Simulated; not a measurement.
**TiOs: one input, then a changed one**

The geometry is COD entry 1537945, unchecked; take it as a test cell. The listed cell was then made from it by scaling, straining or moving an atom.

First run: DFT, r2SCAN, all-electron LAPW, scalar-relativistic.

Command: `dft run input.yaml --threads 1 --pin off --max-ram 2048MiB --backend cpu --events-out ev --progress --plain --runs-dir out` The run took 110 s on 1 thread of Arm Neoverse V1, with other jobs on the host, peak memory 0.48 GiB.

```yaml
crystal:
  lattice:
    - [3.0171252148, 0.0, 0.0]
    - [0.0, 3.0171252148, 0.0]
    - [0.0, 0.0, 3.0171252148]
  atoms:
    - { symbol: Ti, position: [0.5, 0.5, 0.5] }
    - { symbol: Os, position: [0.0, 0.0, 0.0] }
kpoints:
  mp_grid: { grid: [11, 11, 11] }
scf:
  occupations: { method: fermi_dirac, width: 0.05 }
hamiltonian:
  xc: r2scan
  pseudopotentials: { kind: all_electron, lapw: { basis_error: 0.001 } }
output:
  forces: true
  stress: true
relax:
  f_tol: 0.005
  max_steps: 80
  cell: {}
```

Result: converged; relaxed volume 14.617 Å³/atom; 37 SCF iterations in all.

No spin–orbit coupling, which matters for the heavy atoms here.

The input is then changed:

```diff
@@ -8,7 +8,8 @@
     - { symbol: Os, position: [0.0, 0.0, 0.0] }
 kpoints:
-  mp_grid: { grid: [11, 11, 11] }
+  mp_grid: { grid: [9, 9, 9] }
 scf:
   occupations: { method: fermi_dirac, width: 0.05 }
+  lower_state_search: standard
 hamiltonian:
   xc: r2scan
@@ -21,3 +22,5 @@
   max_steps: 80
   cell: {}
+basis:
+  xc_grid: 4
```

Q: Predict the outcome of the changed run.

A: It converged; energy at zero smearing +3.5 meV/atom from the first run; relaxed volume 14.635 Å³/atom; 47 SCF iterations in all.
